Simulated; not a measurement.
A 2-atom cell of RbCl from a published structure, relaxed with r2SCAN, was run under altered settings. All numbers are computed, without spin polarisation but where a row says otherwise.

```
Rb Cl
1.0
     3.93246    0.00000    0.00000
     0.00000    3.93246    0.00000
     0.00000    0.00000    3.93246
Rb Cl
1 1
Cartesian
  0.0000 0.0000 0.0000
  1.9662 1.9662 1.9662
```

The base run's other keys:
```yaml
kpoints:
  mp_grid: { grid: [4, 4, 4] }
hamiltonian:
  xc: hse06
scf:
  occupations: { method: fixed }
  n_extra_bands: 4
```

It takes 10 iterations with 1213 plane waves at 420 eV and 10 k points, and leaves a mean stress of +0.56 GPa. The gap over this mesh is 6.323 eV. It ran on 4 threads of Intel(R) Xeon(R) 6975P-C (Granite Rapids), with other jobs on the host.

Outcomes, with energy and stress as changes against the base:
```csv
setting,outcome,ΔF (meV/atom),Δ mean stress (GPa),gap on the mesh (eV),iterations,wall time
"PBE hybrid, exx coeff 0.35, omega 0.2078 1/Å",converged,–,-0.2,6.873,11,5.8 s
"PBE hybrid, exx coeff 0.2, unscreened",converged,–,0.0,6.631,9,5.5 s
"PBE hybrid, exx coeff 0.75, unscreened",converged,–,-1.1,11.332,13,6.6 s
"PBE hybrid, exx coeff 0.4, omega 0.1 1/Å",converged,–,-0.3,7.719,10,5.9 s
scf.mixing.beta: -0.3,refused,–,–,–,–,0.03 s
"kpoints.mp_grid.grid: [0, 4, 4]",refused,–,–,–,–,0.46 s
```
A dash marks a value that wasn't obtained or can't be compared. Stress is positive in compression. The base took 6.1 s.

- PBE hybrid, exx coeff 0.35, omega 0.2078 1/Å. That is 35 % exact exchange, screened with ω = 0.2078 1/Å, against HSE06's 25 % screened at 0.208 1/Å. The mean stress moves by -0.2 GPa and the gap on the mesh by +0.549 eV (to 6.873). Totals of different functionals aren't comparable.
- PBE hybrid, exx coeff 0.2, unscreened. That is 20 % exact exchange, at all ranges, against HSE06's 25 % screened at 0.208 1/Å. The mean stress moves by 0.0 GPa and the gap on the mesh by +0.308 eV (to 6.631). Totals of different functionals aren't comparable.
- PBE hybrid, exx coeff 0.75, unscreened. That is 75 % exact exchange, at all ranges, against HSE06's 25 % screened at 0.208 1/Å. The mean stress moves by -1.1 GPa and the gap on the mesh by +5.008 eV (to 11.332). Totals of different functionals aren't comparable.
- PBE hybrid, exx coeff 0.4, omega 0.1 1/Å. That is 40 % exact exchange, screened with ω = 0.1 1/Å, against HSE06's 25 % screened at 0.208 1/Å. The mean stress moves by -0.3 GPa and the gap on the mesh by +1.395 eV (to 7.719). Totals of different functionals aren't comparable. The program warns that on this mesh the truncation of the exchange isn't bounded, so part of the change can be an error of the mesh.
- scf.mixing.beta: -0.3. It is rejected at once. Error: invalid value for `scf.mixing.beta`: must be finite and in (0, 1]; got -0.3
- kpoints.mp_grid.grid: [0, 4, 4]. It is rejected at once. Error: invalid value for `kpoints.mp_grid.grid`: each dimension must be in 1..=255

The stress of a hybrid is loosely converged in these runs.

The meshes of the hybrids are coarse, so their gaps aren't converged to the digits shown.
